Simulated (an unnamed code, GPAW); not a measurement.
This is a calculation of CuAu for the unnamed code. Atoms were shifted at random by some hundredths of an Å from the given cell, which wasn't relaxed again for these runs. The cell comes from a database or a generator and needn't be the stable form of this composition.

Contents of input.yaml:

```yaml
crystal:
  lattice:
    - [1.4430568479, 0.8331492596, 4.2561707609]
    - [-1.4430568479, 0.8331492596, 4.2561707609]
    - [0.0, -1.6662985192, 4.2561707609]
  atoms:
    - { symbol: Au, position: [-0.001716, 0.012131, -0.012322] }
    - { symbol: Cu, position: [0.500736, 0.501426, 0.49993] }
kpoints:
  mp_grid: { grid: [11, 11, 11] }
scf:
  occupations: { method: fermi_dirac, width: 0.05 }
hamiltonian:
  xc: pbesol
  pseudopotentials: { kind: all_electron, lapw: { basis_error: 0.001 } }
output:
  forces: true
  stress: true
  eigenvalues: true
  populations: true
```

Potentials or basis: all-electron LAPW, scalar-relativistic.

Command:

```sh
$ dft run input.yaml --threads 1 --pin off --max-ram 3072MiB --backend cpu --events-out ev --progress --plain --runs-dir out
```

Task: What does the same run look like in GPAW 26.7.0 (ASE script)? Potentials or basis there: PAW data sets generated for this functional, cutoff 600 eV.

Result: As run (cutoffs and basis follow the program's own potentials, and thresholds, step limits or extra output files can differ):

run.py

```python
from ase import Atoms
from ase.dft.bandgap import bandgap
from ase.io import write
from ase.units import GPa
from gpaw import GPAW, PW, setup_paths

setup_paths.insert(0, '.')

atoms = Atoms(['Au', 'Cu'],
              cell=[[1.4430568479, 0.8331492596, 4.2561707609],
                    [-1.4430568479, 0.8331492596, 4.2561707609],
                    [0.0, -1.6662985192, 4.2561707609]],
              scaled_positions=[[-0.001716, 0.012131, -0.012322],
                                [0.500736, 0.501426, 0.49993]],
              pbc=True)

calc = GPAW(mode=PW(600),
            xc='PBEsol',
            kpts={'size': (11, 11, 11), 'gamma': True},
            occupations={'name': 'fermi-dirac', 'width': 0.05},
            nbands=23,
            convergence={'density': 1e-05, 'energy': 1e-05},
            maxiter=150,
            txt='gpaw.txt')
atoms.calc = calc
energy = atoms.get_potential_energy()
forces = atoms.get_forces()
stress = atoms.get_stress()
calc.write('gs.gpw')
write('result.traj', atoms)
print(f'Energy: {energy:.6f} eV')
print('Forces (eV/A):')
print(forces.round(4))
print('Stress (GPa):', (stress / GPa).round(3))
print('Fermi level:', round(calc.get_fermi_level(), 4), 'eV')
print(f'Gap: {bandgap(calc)[0]:.4f} eV, direct: {bandgap(calc, direct=True)[0]:.4f} eV')
```

Potentials or basis: PAW data sets generated in the run's folder for this functional, pw.

The run is started by

```console
$ gpaw-setup -f PBEsol Au Cu
$ OMP_NUM_THREADS=1 python run.py
```

Both were run:

|  | unnamed code | GPAW |
| --- | --- | --- |
| Pressure | -8.1 GPa | -6.0 GPa |
| Largest force | 0.126 eV/Å | 0.136 eV/Å |

Where the unnamed code's input types no cutoff or centring, it takes its own default and a Γ-centred mesh.

Pressure is positive in compression.

Wall time with 2 atoms in the input: PBEsol single point in the unnamed code, 5.5 min on one thread of AMD EPYC 7R43 (Zen 3). The times give a sense of scale. The hosts were shared, so the times are rough. The unnamed code was a development build.
